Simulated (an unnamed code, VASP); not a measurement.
Two plane-wave programs on Pb

```xyz
3
Lattice="-2.4847 2.4847 4.4791 2.4847 -2.4847 4.4791 2.4847 2.4847 -4.4791" Properties=species:S:1:pos:R:3 pbc="T T T"
Pb    0.0000    2.4847    2.2396
Pb    2.4847    0.0000    2.2396
Pb    0.0000    0.0000    4.4791
```

Alike in both runs: functional PBE; k mesh 6 × 6 × 6; occupations gaussian, width 0.1 eV; no spin polarisation.

The unnamed code relaxed the structure, and its values are those at the end. VASP's run is a single point on that final structure, the one shown.

```csv
,VASP,unnamed code
version,VASP 6.6.1,unnamed code
potentials or method,"VASP PAW PBE potentials, release 64 (Pb_d)","scalar-relativistic, plane waves, PAW"
plane-wave cutoff (eV),520,420
valence electrons in the cell,42,42
```

|  | VASP | unnamed code | unnamed code less VASP |
| --- | --- | --- | --- |
| gap on the k mesh at the Fermi level (eV) | none | none | - |
| pressure (GPa) | -0.1 | 0.0 | +0.06 |

A gap of «none» marks a metal or a gap that the smearing closes. The functional is the same, so the differences come from potentials, cutoffs and numerics.

Spin-orbit coupling is left out, which matters for the levels of Pb.

Run times:

|  | unnamed code | VASP |
| --- | --- | --- |
| wall time | 14 s | not given |
| run on | 2 threads | 1 core |
| processor | Arm Neoverse V2 | Intel Xeon Platinum 8488C (Sapphire Rapids) |
| launch command | `dft run input.yaml --threads 2 --pin off --max-ram 5120MiB --backend cpu --events-out ev --progress --plain --runs-dir out` | `mpirun -np 1 vasp_std > vasp.out` |

Each time is that of a single run on a host shared with other jobs, which can slow it. The unnamed code's time covers its whole relaxation, of 7 steps. The unnamed code was a development build.
